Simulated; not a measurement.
# RuSe2, relaxed

Wanted: the geometry at rest of RuSe2 (a crystal from a database, its volume scaled a little), relaxing cell and atoms, and its electronic structure there.

The COD entry's cell or inner coordinates are ideal or old and differ from later refinements, so a difference from it is no clean test against experiment.

Program: an electronic-structure code. Level of theory: DFT, r2SCAN, no spin polarisation, plane waves, PAW. These are calculated values, not measurements.

## Step 1: The cell

Symmetry: Pa-3, No. 205, cubic system. Conventional cell: a = 5.926 Å, b = 5.926 Å, c = 5.926 Å, α = 90.00°, β = 90.00°, γ = 90.00°. Around Ru (site symmetry -3) lie 6 Se at 2.47 Å. Around Se (site symmetry 3) lie 1 Se at 2.46 Å and 3 Ru at 2.47 Å.

Its coordinates follow in the input file.

It starts from an earlier solution of the starting cell (checkpoint.read).

## Step 2: The walk to rest

input.yaml reads:

```yaml
crystal:
  lattice:
    - [5.925724, 0.0, 0.0]
    - [0.0, 5.925724, 0.0]
    - [0.0, 0.0, 5.925724]
  atoms:
    - { symbol: Ru, position: [0.0, 0.0, 0.0] }
    - { symbol: Ru, position: [0.5, 0.0, 0.5] }
    - { symbol: Ru, position: [0.5, 0.5, 0.0] }
    - { symbol: Ru, position: [0.0, 0.5, 0.5] }
    - { symbol: Se, position: [0.38, 0.38, 0.38] }
    - { symbol: Se, position: [0.12, 0.62, 0.88] }
    - { symbol: Se, position: [0.88, 0.12, 0.62] }
    - { symbol: Se, position: [0.62, 0.88, 0.12] }
    - { symbol: Se, position: [0.62, 0.62, 0.62] }
    - { symbol: Se, position: [0.88, 0.38, 0.12] }
    - { symbol: Se, position: [0.12, 0.88, 0.38] }
    - { symbol: Se, position: [0.38, 0.12, 0.88] }
  symmetry: { tolerance: 0.0003 }
kpoints:
  mp_grid: { grid: [6, 6, 6], shift: [0, 0, 0] }
magnetization:
  spin_polarized: false
scf:
  occupations: { method: fermi_dirac }
  lower_state_search: "off"
hamiltonian:
  pseudopotentials: { kind: paw }
  xc: r2scan
basis:
  ecutwfc: 500
  fft_grid_basis: typed
relax:
  max_steps: 40
  cell: { p_target: 0.0 }
output:
  forces: true
  stress: true
  eigenvalues: true
  bader: true
  populations: true
  elf: true
  write_potential: true
  volumetric_format: npy
  dos:
    e_range: [-12, 8]
    de: 0.05
    projected: { site_lists: { Ru: [Ru], Se: [Se] } }
checkpoint:
  read: saved_state
```

Run with:

```bash
$ dft run input.yaml --threads 2 --pin off --max-ram 3584MiB --backend cpu --events-out ev --progress --plain --runs-dir out
```

**Question.** What will these runs give? Wanted: moves; energy gained; largest move; cell; volume; pressure at the end; gap by band count; Bader charges.

As calculated:

| quantity | value |
| --- | --- |
| moves | 3 |
| energy gained | 4.2 meV/atom |
| largest move | 0.00 Å |
| space group (0.01 Å), before / after | Pa-3 / Pa-3 |
| cell | a = 5.971 Å, b = 5.971 Å, c = 5.971 Å, α = 90.00°, β = 90.00°, γ = 90.00° |
| volume | 17.74 Å³/atom (+2.3 %) |
| pressure at the end | 0.01 GPa |
| formation energy (elements from separate runs) | -0.52 eV/atom |
| gap by band count | 0.53 eV, narrow against the smearing |
| Bader charges | Ru +0.41, Se -0.20 e |

What this shows: The volume grew by 2.3 %, and the atoms end where they began within the cell; the energy fell by 4.2 meV per atom. With 24 symmetry operations imposed, the end may be a saddle point towards distortions that break them. Counting bands on this mesh leaves a gap of 0.53 eV, but the smearing partly bridges it; a finer mesh and a narrower smearing would have to settle it. Against the elements' reference phases (Ru hcp, Se trigonal (grey) selenium; separate runs with the same functional) the formation energy is -0.52 eV per atom, so it holds against falling apart into elements. Ru loses most charge (+0.41 e on average) and Se gains most (-0.20 e).

Keep in mind: the gap is not wide against the smearing.

The run behind this (12 atoms in its input) took 4.9 min on 2 threads of Arm Neoverse V1. The host was shared, so the time is rough. The program was a development build.
